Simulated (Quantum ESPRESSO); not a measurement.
## TaRu under changes of volume

One of the cells (15.794 Å³/atom); the others are scaled copies at fixed shape and fractional positions:

```xyz
2
Lattice="3.0530 0.0000 0.0000 0.0000 3.0530 0.0000 0.0000 0.0000 3.3890" Properties=species:S:1:pos:R:3 pbc="T T T"
Ta    1.5265    1.5265    1.6945
Ru    0.0000    0.0000    0.0000
```

| Property | Result |
| --- | --- |
| Program | Quantum ESPRESSO 7.5 |
| Functional | LDA |
| Potentials or basis | GBRV 1.5 LDA |
| Cutoff | 762 eV |
| Density cutoff | 6095 eV |
| k mesh | 9 × 9 × 8 |
| Occupations | fermi-dirac, width 0.05 eV |
| Spin | no spin polarisation |

| volume (Å³/atom) | energy over the lowest point (meV/atom) | pressure (GPa) |
| --- | --- | --- |
| 14.846 | ? | ? |
| 15.162 | 0.00 | 0.3 |
| 15.478 | 5.01 | -5.4 |
| 15.794 | 20.73 | -10.5 |
| 16.110 | 45.98 | -15.1 |
| 16.426 | 79.80 | -19.2 |
| 16.742 | 121.27 | -22.9 |

Q: What does the run at 14.846 Å³/atom give?

A: Energy over the lowest point 6.94 meV/atom; pressure 6.7 GPa.

Worked out: A Birch-Murnaghan fit of order 3 (a polynomial in V^(-2/3)) to the other rows has its minimum at 15.18 Å³/atom with B0 = V·E''(V) = 289 GPa and B' = 4.4 at fixed shape and positions, which overstates the stiffness. It gives 6.93 meV/atom at 14.846 Å³/atom, against the run's 6.94, and -dE/dV = 6.8 GPa, against 6.7.

Energies are extrapolated to zero smearing.

Cost: 7 timed runs behind this (LDA single point; inputs of 2 atoms) needed 19 to 21 s of wall time each (median 20 s), on 2 MPI ranks of Arm Neoverse V2. Launch command: `OMP_NUM_THREADS=1 mpirun -n 2 pw.x -nk 2 -in pw.in > pw.out`. The hosts were shared, so the times are rough.
